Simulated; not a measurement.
CuO:

```
Cu O
1.0
    -2.34185    1.71130    0.00000
     0.85003    0.00000   -5.05787
    -2.34185   -5.13390    0.00000
Cu O
4 4
Direct
  0.24800 0.00060 0.24330
  0.74800 0.00060 0.74330
  0.99800 0.50060 0.49330
  0.49800 0.50060 0.99330
  0.70720 0.75060 0.28410
  0.20720 0.75060 0.78410
  0.78880 0.25060 0.20250
  0.30482 0.24579 0.75612
```

The cell isn't the ideal one: atom 8 moved 0.30 Å.

| Property | Result |
| --- | --- |
| Program | unnamed code |
| Task | relaxation of cell and atoms |
| Functional | BLYP |
| Potentials or basis | built-in PAW |
| Cutoff | 420 eV (not typed: the program's choice for these potentials) |
| k mesh | 9 × 5 × 5 |
| Occupations | fermi-dirac, width 0.05 eV |
| Spin | no spin polarisation |

At the start: volume 10.13 Å³/atom.

Where does the relaxation end?

It ends after 20 steps and the volume is 11.65 Å³/atom (+14.9 %); space group P4_2/mmc (No. 131, to 0.05 Å).

Step by step:
```
step  energy change (eV)  largest force (eV/Å)  volume (Å³)
   1              0.0000                2.7268        81.08
   2             -0.4806                1.7311        85.93
   3             -0.7426                0.5218        90.07
   4             -0.8120                0.0125        89.97
   5             -0.8141                0.0082        90.12
   6             -0.8143                0.0048        90.11
   7             -0.9774                0.0051        90.11
   8             -1.0525                0.0054        91.89
   9             -1.0604                0.0032        92.90
  10             -1.0630                0.0065        92.64
  11             -1.0627                0.0027        92.69
  12             -1.1024                0.0031        92.69
  13             -1.1122                0.0270        92.93
  14             -1.1121                0.0106        93.11
  15             -1.1120                0.0051        93.13
  16             -1.1174                0.0051        93.13
  17             -1.1181                0.0031        93.17
  18             -1.1183                0.0034        93.17
  19             -1.1184                0.0013        93.19
  20             -1.1184                0.0012        93.19
```

Final structure:
```yaml
crystal:
  lattice:
    - [-2.11324, 2.11547, -0.16651]
    - [0.40730, -0.00018, -5.17950]
    - [-2.11307, -6.34618, -0.16672]
  atoms:
    - { symbol: Cu, position: [0.25000, 0.99999, 0.25000] }
    - { symbol: Cu, position: [0.75000, 0.00001, 0.75000] }
    - { symbol: Cu, position: [0.00001, 0.50000, 0.50000] }
    - { symbol: Cu, position: [0.50000, 0.50000, 0.00000] }
    - { symbol: O, position: [0.75006, 0.74980, 0.25001] }
    - { symbol: O, position: [0.25006, 0.74984, 0.75001] }
    - { symbol: O, position: [0.74993, 0.25017, 0.24999] }
    - { symbol: O, position: [0.24994, 0.25020, 0.74999] }
```

Caveat: the plane-wave basis is chosen anew once the cell has moved, so the energies of steps on either side of that aren't comparable; the pressure holds a Pulay correction of +0.8 GPa for the finite cutoff; the run has no spin polarisation; the PAW data sets come from PBE, with cores solved anew for the run's functional, which leaves a small shift of forces and pressure.

The BLYP cell relaxation behind this (8 atoms in its input) took 11 min of wall time on 4 threads of Arm Neoverse N1, with a peak memory of 0.78 GiB. The command was `dft run input.yaml --threads 4 --pin off --max-ram 11264MiB --backend cpu --events-out ev --progress --plain --runs-dir out`. The host was shared with other jobs. The program was a development build.
